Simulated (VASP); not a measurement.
Wanted: the native input for a VASP 6.6.1 run.

* Task: single point
* Functional: PBE
* Potentials or basis: VASP PAW PBE potentials, release 64 (Ca_sv, Se)
* Cutoff: 520 eV
* k mesh: 8 × 8 × 8
* Occupations: gaussian, width 0.05 eV
* Spin: no spin polarisation
* Dipole correction: no
* Further INCAR settings: ALGO = Normal; EDIFF = 1e-06; NBANDS = 15

The structure of CaSe lies in POSCAR:

```
CaSe
1.0
   -1.3859131549      2.7718263098      2.7718263098
    2.7718263098     -1.3859131549      2.7718263098
    2.7718263098      2.7718263098     -1.3859131549
Ca Se
1 1
Direct
    0.0000000000      0.0000000000      0.0000000000
    0.7500000000      0.7500000000      0.7500000000
```

The cell comes from a database or a generator and needn't be the stable form of this composition.

These files were run (other wordings do the same):

INCAR

```
SYSTEM = CaSe
PREC     = Accurate       ! precision mode
ENCUT    = 520            ! plane-wave cutoff, eV
EDIFF    = 1E-6           ! SCF threshold, eV
ISMEAR   = 0              ! smearing method
SIGMA    = 0.05           ! smearing width, eV
LREAL    = .FALSE.        ! projectors in reciprocal space
LASPH    = .TRUE.         ! aspherical terms in the spheres
NELM     = 100            ! most SCF steps
ALGO     = Normal         ! electronic algorithm
ISIF     = 2              ! what is computed and relaxed
LWAVE    = .FALSE.        ! write WAVECAR
LCHARG   = .FALSE.        ! write CHGCAR
GGA      = PE             ! functional
NBANDS   = 15             ! bands
```

KPOINTS

```
regular mesh
0
G
  8 8 8
  0 0 0
```

Potentials or basis: VASP PAW PBE potentials, release 64 (Ca_sv, Se).

Command:

```sh
$ cat potpaw_PBE.64/Ca_sv/POTCAR potpaw_PBE.64/Se/POTCAR > POTCAR
$ mpirun -np 1 vasp_std > vasp.out
```

It gave:

* Pressure: 35.0 GPa
* Largest force: 28.395 eV/Å
* Band gap on the k mesh: 1.25 eV, indirect (least direct gap 1.29 eV)

Caveat: the pressure on the cell as given is tens of GPa; forces of over 1 eV/Å show positions far from the minimum, so gaps and moduli don't describe the material at rest.

Wall time 17 s on 1 thread of Intel(R) Xeon(R) 6975P-C (Granite Rapids), on a shared host, peak memory 0.22 GiB.
